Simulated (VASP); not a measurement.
Here is a VASP 6.6.1 calculation.

Contents of INCAR:

```
PREC = Accurate
ENCUT = 520
EDIFF = 1E-7
ISMEAR = -1
SIGMA = 0.05
LREAL = False
LASPH = True
NELM = 60
ALGO = Normal
ISIF = 2
LWAVE = False
LCHARG = False
GGA = PE
NBANDS = 14
```

File KPOINTS:

```
Automatic mesh
0
Gamma
  12 12 12
```

POSCAR

```
TiH2
1.0
   -1.5965000000      1.5965000000      2.1335000000
    1.5965000000     -1.5965000000      2.1335000000
    1.5965000000      1.5965000000     -2.1335000000
Ti H
1 2
Direct
    0.0000000000      0.0000000000      0.0000000000
    0.2500000000      0.7500000000      0.5000000000
    0.7500000000      0.2500000000      0.5000000000
```

Potentials or basis: VASP PAW PBE potentials, release 64 (Ti_sv, H).

The run is started by

```bash
$ cat potpaw_PBE.64/Ti_sv/POTCAR potpaw_PBE.64/H/POTCAR > POTCAR
$ mpirun -np 1 vasp_std > vasp.out
```

(1) Predict the band gap on the k mesh.

(2) Predict the pressure.

Answers

(1) none (metal or under the smearing width).

(2) -1.0 GPa.

The PBE single point behind this (3 atoms in its input) took 23 s on one MPI rank of Intel Xeon Platinum 8488C (Sapphire Rapids). The host was shared, so the time is rough.
